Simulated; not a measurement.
# SiO2: the effect of functional

The system is SiO2.

```
Si O
1.0
    -2.47729    2.47729    3.65567
     2.47729   -2.47729    3.65567
     2.47729    2.47729   -3.65567
Si O
2 4
Direct
  0.75000 0.25000 0.50000
  0.00000 0.00000 0.00000
  0.87500 0.02821 0.65321
  0.77821 0.12500 0.15321
  0.97179 0.62500 0.84679
  0.37500 0.22179 0.34679
```

The cell comes from a database or a generator and needn't be the stable form of this composition.

Alike in all runs:

```yaml
Program: an electronic-structure code
Task: band structure
Potentials_or_basis: all-electron LAPW, scalar-relativistic
Basis_error_allowed: 0.002 eV/atom
k_mesh: 8 × 8 × 8
Occupations: fermi-dirac, width 0.05 eV
Spin: no spin polarisation
```

```csv
functional,cutoff,gap on the mesh (eV),pressure (GPa),largest force (eV/Å)
PBEsol,510 eV (chosen from the basis error),5.90,2.1,0.14
LDA,511 eV (chosen from the basis error),5.71,-1.4,0.08
r2SCAN,510 eV (chosen from the basis error),?,?,?
```

Question: What does the run with functional r2SCAN give?

Answer: gap on the mesh 6.55 eV; pressure 0.0 GPa; largest force 0.01 eV/Å.

Wall-clock times with 6 atoms in the input: LDA band structure, 34 s; PBEsol band structure, 35 s; r2SCAN band structure, 36 s. They ran on 4 threads of Intel Xeon 6975P-C (Granite Rapids). Each time covers all that its run computed. The hosts were shared, and the program was a development build.
